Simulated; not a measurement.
## LiMg: enthalpy against pressure

LiMg, Pm-3m, a = 3.431 Å. The structure is a Materials Project entry; whether it is the stable form wasn't checked. The program: PBE, PAW, 420 eV, Γ-centred 12×12×12 mesh on 2 atoms, Gaussian smearing 0.10 eV; no spin polarisation. Cell and atoms are relaxed at each pressure, and no other structure is tried, so the rows at high pressure may lie past a change of phase. y is the enthalpy over the state at zero pressure; there V0 = 20.199 Å³/atom. The pressures are the targets, met within 0.04 GPa.

```
P (GPa) y (eV/atom)
   -2.0      -0.2635
    0.0       0.0000
    2.0       0.2435
    5.0       0.5828
   10.0       1.0987
   20.0            ?
   40.0       3.5885
```

Question: Fit y = c1 P + c2 P² + c3 P³ to the other rows, say what c1 and c2 mean, and predict the missing value.

Answer: Least squares on the rows shown. y = 0.12600 P − 0.0018663 P² + 2.3976×10⁻⁵ P³. Since dH/dP = V, c1 is V0: 0.12600 eV/GPa × 160.2 = 20.185 Å³ against 20.199; c2 = −V0/(2B0) gives B0 = 34 GPa, where a Birch–Murnaghan fit to the volumes of the same runs (not shown) gives 26 GPa: a cubic over this range folds the higher terms into c2. Above P = −c2/(3 c3) = 26 GPa the cubic's slope, the volume, would rise with pressure, so the form fails there. At P = 20.0 the fit asked for gives 1.9653 eV/atom. The run gave 2.0173 eV/atom, so the fit is 0.0520 eV/atom too low, 1.3 % of the span of the series, against an rms of 0.0025 eV/atom on the fitted rows. With a term in P⁴ added, a fit to the same known rows predicts 2.0611 eV/atom, which misses by about as much or more on the other side: the known rows don't fix the higher terms.

The mesh isn't the same in all rows (12×12×12, 14×14×14).

Time and hardware: 7 of the runs behind this (inputs of 2 atoms) took 1.8 to 7.6 s of wall time each (median 5.5 s), on 1 to 2 threads of Intel Xeon 6975P-C (Granite Rapids), where recorded. Among them: PBE cell relaxation, 1.8 s on 2 threads. Some hosts were shared, and the program was a development build.
